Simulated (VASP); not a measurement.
Crystal: Fe.

```
Fe
1.0
     2.41537    0.00000    0.00000
     1.20126    2.35867    0.00000
     0.00726   -0.00016    4.27309
Fe
2
Direct
  0.13700 0.22948 0.25000
  0.86300 0.77052 0.75000
```

This isn't the form of Fe at room conditions, which is bcc.

* Program: VASP 6.6.1
* Task: single point
* Functional: PBE
* Potentials or basis: VASP PAW PBE potentials, release 64 (Fe)
* Cutoff: 520 eV
* k mesh: 12 × 11 × 6
* Occupations: fermi-dirac, width 0.05 eV
* Spin: collinear spin, ferromagnetic start
* Starting moments: [3.0, 3.0] μB

On this cell: pressure -3.3 GPa; largest force 0.067 eV/Å; net moment 5.04 μB per cell; site moments Fe +2.52 μB; band gap on the k mesh none (metal or under the smearing width).

The same run follows on a disturbed copy (atoms moved at random, drawn with an rms of 0.05 Å):

```
Fe
1.0
     2.41537    0.00000    0.00000
     1.20126    2.35867    0.00000
     0.00726   -0.00016    4.27309
Fe
2
Direct
  0.13124 0.23900 0.25477
  0.86137 0.80432 0.74905
```

Q: What does the disturbed cell give?

A: The energy (extrapolated to zero smearing) moves by +1.2 meV/atom; pressure -3.1 GPa; largest force 0.240 eV/Å; net moment 5.06 μB per cell; site moments Fe +2.53 μB; band gap on the k mesh none (metal or under the smearing width).

Forces on the atoms (eV/Å):
```
Fe  -0.055  0.071 -0.223
Fe   0.055 -0.071  0.223
```

Stress tensor (GPa, compression positive):
```
-2.91  0.70  0.10
 0.70 -3.76 -0.20
 0.10 -0.20 -2.76
```

Of two timed runs behind this (PBE single point; inputs of 2 atoms), the shorter took 3.9 min of wall time and the longer 4.6 min, on one MPI rank of Intel Xeon Platinum 8559C (Emerald Rapids). Launch command: `mpirun -np 1 vasp_std > vasp.out`. The hosts were shared, so the times are rough.
